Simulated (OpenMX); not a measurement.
Input of an OpenMX 3.8.5 run:

LuP.dat

```
System.CurrrentDirectory             ./
System.Name                          LuP
DATA.PATH                            ./DFT_DATA13
level.of.stdout                      1
level.of.fileout                     0
Species.Number                       2
<Definition.of.Atomic.Species
  Lu  Lu8.0-s3p2d2f1         Lu_PBE13
  P   P7.0-s2p2d1f1          P_PBE13
Definition.of.Atomic.Species>

Atoms.Number                         2
Atoms.SpeciesAndCoordinates.Unit     FRAC
<Atoms.SpeciesAndCoordinates
    1  Lu    0.0000000000    0.0000000000    0.0000000000   5.500  5.500
    2  P     0.5000000000    0.5000000000    0.5000000000   2.500  2.500
Atoms.SpeciesAndCoordinates>

Atoms.UnitVectors.Unit               Ang
<Atoms.UnitVectors
     0.0000000000    2.7618574834    2.7618574834
     2.7618574834    0.0000000000    2.7618574834
     2.7618574834    2.7618574834    0.0000000000
Atoms.UnitVectors>

scf.XcType                           GGA-PBE
scf.SpinPolarization                 off
scf.ElectronicTemperature            580.226
scf.energycutoff                     300.0
scf.maxIter                          100
scf.EigenvalueSolver                 band
scf.Kgrid                            9 9 9
scf.Mixing.Type                      rmm-diisk
scf.Init.Mixing.Weight               0.05
scf.Min.Mixing.Weight                0.001
scf.Max.Mixing.Weight                0.3
scf.Mixing.History                   25
scf.Mixing.StartPulay                8
scf.criterion                        1.0e-8
scf.stress.tensor                    on
MD.Type                              nomd
```

Potentials or basis: OpenMX 2013 PBE set, Lu8.0-s3p2d2f1, P7.0-s2p2d1f1, grid cutoff 300 Ry.

Command:

```console
$ openmx LuP.dat -nt 1 > LuP.std
```

Q: Predict the Mulliken charges.

A: Lu +0.34; P -0.34 e.

Q: What does it give for the pressure?

A: 2.5 GPa.

Caveat: the real-space grid is coarse for these elements, which adds noise of up to some 20 meV/atom to energies and shifts forces, pressures and volumes; the basis of atomic orbitals isn't converged, which shifts pressures, moduli and gaps. Spin-orbit coupling is left out, which matters for the levels of Lu.

Timing: a run of the PBE single point behind this (2 atoms in its input) took 1.9 min of wall time on one thread of Arm Neoverse V1. The host was shared with other jobs.
